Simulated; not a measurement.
# Mg3Zn under changes of volume

One of the cells (19.756 Å³/atom); the others are scaled copies at fixed shape and fractional positions:

```
Zn Mg
1.0
    -2.14724    2.14724    4.28482
     2.14724   -2.14724    4.28482
     2.14724    2.14724   -4.28482
Zn Mg
1 3
Direct
  0.00000 0.00000 0.00000
  0.75000 0.25000 0.50000
  0.25000 0.75000 0.50000
  0.50000 0.50000 0.00000
```

The cell comes from a database or a generator and needn't be the stable form of this composition.

```yaml
Program: an electronic-structure code
Functional: PBE
Potentials_or_basis: built-in PAW
Cutoff: "420 eV (not typed: the program's choice for these potentials)"
k_mesh: 9 × 9 × 9
Occupations: fermi-dirac, width 0.05 eV
Spin: no spin polarisation
```

| volume (Å³/atom) | energy over the lowest point (meV/atom) | pressure (GPa) |
| --- | --- | --- |
| 18.570 | 26.52 | 4.8 |
| 18.966 | 16.08 | 3.6 |
| 19.361 | 8.47 | 2.6 |
| 19.756 | 3.41 | 1.6 |
| 20.151 | ? | ? |
| 20.546 | 0.00 | -0.1 |
| 20.941 | 1.22 | -0.8 |

Question: What does the run at 20.151 Å³/atom give?

Answer: Energy over the lowest point 0.66 meV/atom; pressure 0.7 GPa.

Worked out: A Birch-Murnaghan fit of order 3 (a polynomial in V^(-2/3)) to the other rows has its minimum at 20.48 Å³/atom with B0 = V·E''(V) = 40 GPa and B' = 4.1 at fixed shape and positions, which overstates the stiffness. It gives 0.66 meV/atom at 20.151 Å³/atom, against the run's 0.66, and -dE/dV = 0.7 GPa, against 0.7.

Energies are extrapolated to zero smearing.

Time and hardware: 7 timed runs behind this (PBE single point; inputs of 4 atoms) took 2.5 to 3.5 s of wall time each (median 2.8 s), on 2 threads of Intel Xeon Platinum 8581C (Emerald Rapids). Launch command: `dft run input.yaml --threads 2 --pin off --max-ram 5120MiB --backend cpu --events-out ev --progress --plain --runs-dir out`. The hosts were shared with other jobs. The program was a development build.
